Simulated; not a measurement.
K3CrO8 under changes of volume

One of the cells (14.140 Å³/atom); the others are scaled copies at fixed shape and fractional positions:

```
Cr K O
1.0
    -3.34700    3.34700    3.78680
     3.34700   -3.34700    3.78680
     3.34700    3.34700   -3.78680
Cr K O
1 3 8
Direct
  0.00000 0.00000 0.00000
  0.25000 0.75000 0.50000
  0.75000 0.25000 0.50000
  0.50000 0.50000 0.00000
  0.19351 0.78029 0.00000
  0.80649 0.80649 0.58678
  0.78029 0.19351 0.00000
  0.21971 0.21971 0.41322
  0.95233 0.68267 0.00000
  0.04767 0.04767 0.73034
  0.68267 0.95233 0.00000
  0.31733 0.31733 0.26966
```

```yaml
Program: an electronic-structure code
Functional: PBE
Potentials_or_basis: built-in PAW
Cutoff: "420 eV (not typed: the program's choice for these potentials)"
k_mesh: 6 × 6 × 6
Occupations: fermi-dirac, width 0.05 eV
Spin: collinear spin, ferromagnetic start
Starting_moments: "[3.0, 0.0, 0.0, 0.0, 0.0, 0.0, 0.0, 0.0, 0.0, 0.0, 0.0, 0.0] μB"
```

```csv
volume (Å³/atom),energy over the lowest point (meV/atom),pressure (GPa),largest force (eV/Å)
13.292,?,?,?
13.575,14.97,5.9,0.449
13.858,6.42,3.8,0.183
14.140,1.55,1.8,0.285
14.423,0.00,0.0,0.576
14.706,1.42,-1.6,0.858
14.989,5.52,-3.0,1.123
```

Problem. What does the run at 13.292 Å³/atom give?

Solution. Energy over the lowest point 27.55 meV/atom; pressure 8.4 GPa; largest force 0.813 eV/Å.

Worked out: A Birch-Murnaghan fit of order 3 (a polynomial in V^(-2/3)) to the other rows has its minimum at 14.42 Å³/atom with B0 = V·E''(V) = 86 GPa and B' = 4.4 at fixed shape and positions, which overstates the stiffness. It gives 27.64 meV/atom at 13.292 Å³/atom, against the run's 27.55, and -dE/dV = 8.4 GPa, against 8.4.

Energies are extrapolated to zero smearing.

Caveats: a cell with one magnetic atom can't hold antiferromagnetic order, which such compounds often take; forces of over 1 eV/Å show positions far from the minimum, so gaps and moduli don't describe the material at rest (some runs).

Timing: 7 timed runs behind this (PBE single point; inputs of 12 atoms) took 21 to 28 s of wall time each (median 24 s), on 4 threads of Arm Neoverse V2. Launch command: `dft run input.yaml --threads 4 --pin off --max-ram 11264MiB --backend cpu --events-out ev --progress --plain --runs-dir out`. The hosts were shared, so the times are rough. The program was a development build.
